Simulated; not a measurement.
NaBi

Level of theory: DFT, PBE, scalar-relativistic, no spin polarisation; plane waves to 420 eV with PAW datasets, Γ-centred 10×10×8 mesh, 0.05 eV Gaussian smearing; PAW files: the program's generated set soft_2.

Space group P4/mmm (No. 123). a = 3.455 Å, b = 3.455 Å, c = 4.876 Å, α = 90.00°, β = 90.00°, γ = 90.00°
| atom | site | symmetry | x | y | z |
| --- | --- | --- | --- | --- | --- |
| Bi | 1a | 4/mmm | 0.0000 | 0.0000 | 0.0000 |
| Na | 1d | 4/mmm | 0.5000 | 0.5000 | 0.5000 |

The chain of runs began from a structure of the Materials Project database, expanded in volume; all values here are this work's own. Such entries can be computed or ordered models and not known phases.

The cell above was scaled in volume, and shape and atoms were relaxed at each volume within its symmetry. Energies are counted from the cell above.

Cell and atoms are those of this level's equilibrium.

| V (Å³/atom) | ΔE (meV/atom) | P from the stress (GPa) |
| --- | --- | --- |
| 27.505 | 8.90 | 1.87 |
| 27.941 | 4.62 | 1.31 |
| 28.524 | 1.16 | 0.64 |
| 29.106 | 0.00 | 0.01 |
| 29.688 | 1.00 | -0.55 |
| 30.270 | 3.84 | -1.04 |
| 31.143 | 11.26 | -1.69 |
| 32.016 | 21.93 | -2.24 |

Task: Do the energies and the pressures agree? Compare −ΔE/ΔV between neighbouring points (1 meV/Å³ = 0.1602 GPa) with the mean of their pressures.

Result: 
```tsv
interval (Å³/atom)	−ΔE/ΔV (GPa)	mean P (GPa)
27.50 to 27.94	1.6	1.6
27.94 to 28.52	1.0	1.0
28.52 to 29.11	0.3	0.3
29.11 to 29.69	-0.3	-0.3
29.69 to 30.27	-0.8	-0.8
30.27 to 31.14	-1.4	-1.4
31.14 to 32.02	-2.0	-2.0
```
They differ by 0.02 GPa at most.

Task: What do the two routes give for V0, B0 and B0′?

Result: A third-order Birch–Murnaghan fit of the energies: V0 = 29.12 Å³/atom, B0 = 29 GPa, B0′ = 4.3. A polynomial of P in ln V, with B = −dP/d ln V at P = 0: V0 = 29.12 Å³/atom, B0 = 29 GPa, B0′ = 4.1.

B0·V0 = 28.8 GPa × 29.12 Å³ = 5.23 eV/atom sets the scale: near the minimum ΔE ≈ ½ B0 V0 x², with x = V/V0 − 1, and a pressure of 0.29 GPa squeezes the volume by about 1 %. At the ends of the curve: x = −5.5 % predicts 8.0 meV/atom and the run gives 8.9; x = +10.0 % predicts 25.9 meV/atom and the run gives 21.9. The curve is steeper than the parabola on the compressed side and flatter on the expanded side: the bulk modulus rises with pressure.

These numbers lack spin–orbit coupling. The run is a metal.

Wall-clock times with 2 atoms in the input, where recorded: PBE fixed-volume relaxation (7 runs), 4.7 to 7.8 s each; PBE single point, 12 s. They ran on 4 threads of Intel Xeon Platinum 8259CL (Skylake/Cascade Lake). Launch command: `dft run input.yaml --threads 4 --pin off --max-ram 7168MiB --backend cpu --events-out ev --progress --plain --runs-dir out`. This isn't a like-for-like benchmark. The hosts were shared, so the times are rough. The program was a development build.
